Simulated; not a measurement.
## TiNi under changes of volume

One of the cells (13.574 Å³/atom); the others are scaled copies at fixed shape and fractional positions:

```
Ni Ti
1.0
     2.79989    0.00000    0.00000
    -0.00131    4.17109    0.00000
    -0.45186   -0.00906    4.64906
Ni Ti
2 2
Direct
  0.02096 0.24946 0.17805
  0.97904 0.75054 0.82195
  0.56461 0.74955 0.28832
  0.43539 0.25045 0.71168
```

The cell is a database's computed one.

| Property | Result |
| --- | --- |
| Program | unnamed code |
| Functional | LDA |
| Potentials or basis | built-in PAW |
| Cutoff | 420 eV (not typed: the program's choice for these potentials) |
| k mesh | 10 × 7 × 6 |
| Occupations | fermi-dirac, width 0.05 eV |
| Spin | collinear spin, ferromagnetic start |
| Starting moments | [1.0, 1.0, 1.0, 1.0] μB |

```tsv
volume (Å³/atom)	energy over the lowest point (meV/atom)	pressure (GPa)	largest force (eV/Å)
12.759	0.00	-2.1	0.146
13.031	6.76	-5.7	0.215
13.302	19.39	-9.0	0.277
13.574	37.27	-11.9	0.333
13.845	59.84	-14.5	0.383
14.117	86.57	-16.9	0.429
14.388	?	?	?
```

Task: What does the run at 14.388 Å³/atom give?

Result: Energy over the lowest point 117.04 meV/atom; pressure -18.9 GPa; largest force 0.470 eV/Å.

Worked out: A Birch-Murnaghan fit of order 3 (a polynomial in V^(-2/3)) to the other rows has its minimum at 12.62 Å³/atom, just outside them, with B0 = V·E''(V) = 193 GPa and B' = 4.4 at fixed shape and positions, which overstates the stiffness. It gives 116.93 meV/atom at 14.388 Å³/atom, against the run's 117.04, and -dE/dV = -18.9 GPa, against -18.9.

Energies are extrapolated to zero smearing.

Caveats: the PAW data sets come from PBE, with cores solved anew for the run's functional, which leaves a small shift of forces and pressure; the starting moments weren't kept.

Timing: 7 timed runs behind this (LDA single point; inputs of 4 atoms) took 32 to 41 s of wall time each (median 38 s), on 2 threads of Arm Neoverse V2. Launch command: `dft run input.yaml --threads 2 --pin off --max-ram 5632MiB --backend cpu --events-out ev --progress --plain --runs-dir out`. The hosts were shared, and the program was a development build.
